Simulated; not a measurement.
CdAu under pressure

Method: DFT PBE, scalar-relativistic, plane waves, PAW. (420 eV cutoff, 12×12×12 k-mesh, Gaussian smearing of 0.10 eV, no spin polarisation)

The relaxed crystal:

```
CELL_PARAMETERS angstrom
3.38825 0.00000 0.00000
0.00000 3.38825 0.00000
0.00000 0.00000 3.38825
ATOMIC_POSITIONS crystal
Cd 0.50000 0.50000 0.50000
Au 0.00000 0.00000 0.00000
```

Cell and atoms are relaxed at each pressure within the symmetry of the start, at zero temperature, so transitions that lower the symmetry aren't seen. The k-mesh given is that at zero pressure and may differ at others. a, b and c are the lengths of the cell vectors above.

Spin–orbit coupling is left out, which can shift energies with elements as heavy as these.

| P (GPa) | V (Å³/atom) | V/V0 | a (Å) | b (Å) | c (Å) |
| --- | --- | --- | --- | --- | --- |
| -2 | 19.91 | 1.024 | 3.415 | 3.415 | 3.415 |
| 0 | 19.45 | 1.000 | 3.388 | 3.388 | 3.388 |
| 2 | 19.05 | 0.979 | 3.365 | 3.365 | 3.365 |
| 5 | 18.54 | 0.953 | 3.335 | 3.335 | 3.335 |
| 10 | 17.86 | 0.918 | 3.293 | 3.293 | 3.293 |
| 20 | 16.83 | 0.865 | 3.229 | 3.229 | 3.229 |
| 40 | 15.48 | 0.796 | 3.140 | 3.140 | 3.140 |

Question: What bulk modulus and pressure derivative fit these points?

Answer: A third-order Birch–Murnaghan fit gives B0 = 92 GPa and B0' = 5.7.

Time and hardware: 7 of the runs behind this (inputs of 2 atoms) needed 9.3 to 22 s of wall time each (median 16 s), on 1 to 2 threads of Arm Neoverse V2 (where recorded). Of these: PBE cell relaxation, 9.3 s on 2 threads. Some hosts were shared with other jobs. The program was a development build.
